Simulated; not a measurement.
# BaSi: what symmetry allows forces and stress to be

```xyz
4
Lattice="2.3521 -5.9011 0.0784 2.3521 5.9011 0.0784 0.1272 0.0000 4.0955" Properties=species:S:1:pos:R:3 pbc="T T T"
Ba    2.3839    4.0704    1.1023
Ba    2.4476   -4.1013    3.1500
Si    2.3839    0.6876    1.1023
Si    2.4476   -0.6566    3.1500
```

Method: DFT PBE, scalar-relativistic, plane waves, PAW.

Plane waves to 420 eV, a k mesh through Γ of 8×8×10 on the computed 4-atom cell and Gaussian smearing (0.10 eV); no spin polarisation.

This distorted cell has space group C2, with 2 operations.

Task: Without a calculation: in which directions can each atom feel a force?

Result: A force must be left unchanged by every operation that keeps its atom in place, so it lies in the space that those operations leave fixed. Atoms that the group maps onto each other feel forces of one size.
| atom | site symmetry | operations at the site | equivalent to atom | allowed force (Cartesian) |
| --- | --- | --- | --- | --- |
| Ba1 | 2 | 2 | 1 | along (0.00, 1.00, 0.00) |
| Ba2 | 2 | 2 | 2 | along (0.00, 1.00, 0.00) |
| Si3 | 2 | 2 | 3 | along (0.00, 1.00, 0.00) |
| Si4 | 2 | 2 | 4 | along (0.00, 1.00, 0.00) |

That leaves 4 independent force components of 12, tied by 1 condition that the forces sum to zero, so 3 remain. A relaxation in this cell that keeps the symmetry moves the atoms in these directions alone.

Task: And the stress tensor?

Result: It must be invariant under the point group, which leaves 4 independent components: yz, xy vanish.

Task: Do the computed values obey this?

Result: Yes. Forces (eV/Å):
```
Ba1  0.000  0.491  0.000
Ba2  0.000 -0.310  0.000
Si3  0.000 -0.138  0.000
Si4  0.000 -0.043  0.000
```

Stress (GPa, compression positive, xx yy zz yz xz xy): 4.73 3.65 2.19 0.00 -3.22 0.00. The program imposes the same operations on density, forces and stress, so this confirms the analysis and is no independent test of the calculation.

Time and hardware: the PBE single point behind this (4 atoms in its input) took 87 s on one thread (processor not recorded). The command was `dft run input.yaml --threads 1 --pin off --max-ram 1331MiB --backend cpu --events-out ev --progress --plain --runs-dir out`. The program was a development build.
